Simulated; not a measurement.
# Sr$_{2}$MgMoO$_{6}$: reading a single point

```xyz
10
Lattice="-0.0015 5.6382 0.0000 5.6368 0.0000 0.0000 2.8184 2.8175 -4.0102" Properties=species:S:1:pos:R:3 pbc="T T T"
Sr    5.6443    2.8264   -2.0043
Sr    2.8094    5.6293   -2.0059
Mo    0.0000    0.0000    0.0000
Mg    2.8177    2.8191    0.0000
O     2.7833    2.7310   -2.0294
O     5.6704    5.7247   -1.9808
O     1.5008    1.2769   -0.0616
O     6.9530    7.1788   -3.9486
O     4.4272    1.5508   -0.0658
O     4.0265    6.9049   -3.9445
```

The numbers come from plane-wave PAW DFT: PBE, no spin polarisation, 420 eV, 4×4×5 (shifted by 0.5, 0.5, 0.5 steps) k points, fermi-dirac occupations (width 0.1 eV). Nothing was relaxed.

**Question.** What is the formation energy?

**Answer.** -2.60 eV an atom against the elements' usual phases (free molecules for gases, crystals otherwise, with no correction for O₂ or N₂), so it is bound against them; other compounds may still compete. Relaxing would lower it.

**Question.** What is the character of the valence top and the conduction bottom?

**Answer.** Within 0.7 eV of the edges, the states project mainly on O p (97 %) below the gap and on Mo d (57 %) and O p (36 %) above it.

**Question.** Which atom feels the largest force, and which way?

**Answer.** The largest is on O5 (and as large on other atoms): 1.82 eV/Å, components (0.17, 0.92, -1.56). It makes 28° with the line to a nearest neighbour, Mo3 at 1.98 Å, pointing towards it.

**Question.** What is the band gap?

**Answer.** The gap on the k mesh is 1.93 eV; the mesh may miss the band edges, so the true gap of this level can be smaller.

**Question.** Give the Bader charges.

**Answer.** Bader charges in e: Sr +1.61, Mg +1.74, Mo +2.64, O -1.26. In the mean Mo gives up most and O takes most.

**Question.** What does the stress say?

**Answer.** The pressure is -4.1 GPa (compression positive), so with the atoms held at these fractions the cell would first shrink; the forces are large, so a full relaxation may end otherwise. The principal stresses -7.5, -2.8, -2.1 GPa differ, so its shape would change too.

**Question.** Describe some of the short contacts.

**Answer.** Mo–O at 1.97 Å: least valence density 0.93 e/Å³ and ELF 0.28 there. Mg–O at 2.03 Å: least valence density 0.29 e/Å³ and ELF 0.06 there, a closed-shell (ionic or weak) contact. Sr–O at 2.62 Å: least valence density 0.19 e/Å³ and ELF 0.08 there, a closed-shell (ionic or weak) contact. Both are smooth PAW fields, read partly inside the augmentation spheres.

Origin: a database entry at a rescaled volume. Caveats: an odd or shifted mesh can miss the band edges, so this level's true gap may be smaller; atoms or cell far from equilibrium.

Timing: the run behind this (10 atoms in its input) needed 1.7 min on one thread (processor not recorded). The program was a development build.
